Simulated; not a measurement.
Runs of the program on HgS. The structure is cubic, space group Fm-3m (No. 225). The conventional cell has a = 5.582 Å, b = 5.582 Å, c = 5.582 Å, α = 90.00°, β = 90.00°, γ = 90.00°. Hg (site symmetry m-3m) is surrounded by 6 S at 2.79 Å. S (site symmetry m-3m) is surrounded by 6 Hg at 2.79 Å. Measurements of this composition are mostly on another form, of space group No. 152.

```csv
task,level,cell,smearing,gap on the mesh (eV),pressure (GPa),relaxed volume (Å³/atom)
relaxation of cell and atoms,RPBE+D3(BJ),relaxed,fermi-dirac 0.05 eV,none,0.0,17.95
single point,PBE,as given,gaussian 0.015 eV,none,-0.7,-
single point,PBE,as given,gaussian 0.021 eV,none,-0.7,-
relaxation of cell and atoms,PBEsol+D4,relaxed,fermi-dirac 0.05 eV,none,0.0,(a)
single point,PBE,as given,gaussian 0.03 eV,none,-0.7,-
relaxation of cell and atoms,BLYP+D4,relaxed,fermi-dirac 0.05 eV,-,0.0,21.54
single point,PBE,as given,gaussian 0.012 eV,none,-0.7,-
single point,PBE,as given,gaussian 0.02 eV,none,-0.7,-
```

Alike in all rows: potentials or basis built-in PAW; no spin polarisation; k mesh 8 × 8 × 8; cutoff (eV) 420.

Question: Fill in the values left out.

Answer: (a) 19.82.

Caveats: the plane-wave basis is chosen anew once the cell has moved, so the energies of steps on either side of that aren't comparable (some runs); the PAW data sets come from PBE, with cores solved anew for the run's functional, which leaves a small shift of forces and pressure (some runs); pairwise dispersion overbinds metals, which lowers pressure and volume (some runs); the volume moved by over 15 % (some runs).

A k mesh can miss the band edges, and the runs leave out spin-orbit coupling on Hg.

A gap of «none» marks a metal or a gap under the smearing width.

Wall time of the runs with 2 atoms in the input: PBE single point (5 runs), 0.64 to 1.6 s each; BLYP+D4 cell relaxation, 4.4 s; RPBE+D3(BJ) cell relaxation, 6.5 s; PBEsol+D4 cell relaxation, 6.9 s. They ran on 2 threads of Arm Neoverse N1 or Arm Neoverse V2. Launch command: `dft run input.yaml --threads 2 --pin off --max-ram 5632MiB --backend cpu --events-out ev --progress --plain --runs-dir out`. The times give a sense of scale, and aren't a controlled comparison. The hosts were shared with other jobs. The program was a development build.
